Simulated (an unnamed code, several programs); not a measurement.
A 3-atom cell of YHSe (P-6m2) from a materials database, relaxed with r2SCAN in the unnamed code (plane waves, PAW): space group P-6m2 (No. 187), hexagonal; a = 3.839 Å, c = 3.919 Å in the conventional setting, 16.67 Å³ an atom. Around Y lie 3 H at 2.22 Å and 6 Se at 2.96 Å; around H lie 3 Y at 2.22 Å and 6 Se at 2.96 Å; around Se lie 6 Y at 2.96 Å and 6 H at 2.96 Å. The cell was then scaled with its shape and fractional coordinates held, which makes it stiffer than a relaxed compression. The values are computed, spin-unpolarised, and not measurements.

```csv
V (Å³/atom),E (meV/atom)
15.671,18.20
16.171,4.34
16.672,0.00
17.672,14.72
```

(1) Pass a cubic E = c₀ + c₁u + c₂u² + c₃u³, with u = V − 16.546 Å³, through these points.

(2) Where is the minimum, and what bulk modulus follows?

(3) Predict the energy and the pressure at the withheld volume, 17.172 Å³.

## Answers

(1) c₀ = 0.26, c₁ = -4.217, c₂ = 17.095, c₃ = -1.7292 (meV and Å³).

(2) dE/du = 0 at u = +0.126, so V₀ = 16.67 Å³. B = V₀ d²E/dV² = 16.67 × (2c₂ + 6c₃u) = 16.67 × 32.885 = 548 meV/Å³, and 1 meV/Å³ is 0.16022 GPa: 88 GPa. A third-order Birch-Murnaghan fit to all five points gives 16.67 Å³ and 87 GPa.

(3) With u = +0.626: E ≈ 3.90 meV and P = −dE/dV ≈ -2.43 GPa. The run gives 3.84 meV and, from its stress, -2.42 GPa.

Run times: 5 of the runs behind this (r2SCAN single point; inputs of 3 atoms) needed 3 to 3.6 s of wall time each (median 3.2 s), on 2 threads of Arm Neoverse V1. Launch command: `dft run input.yaml --threads 2 --pin off --max-ram 2764MiB --backend cpu --events-out ev --progress --plain --runs-dir out`. The hosts were shared, so the times are rough. The unnamed code was a development build.
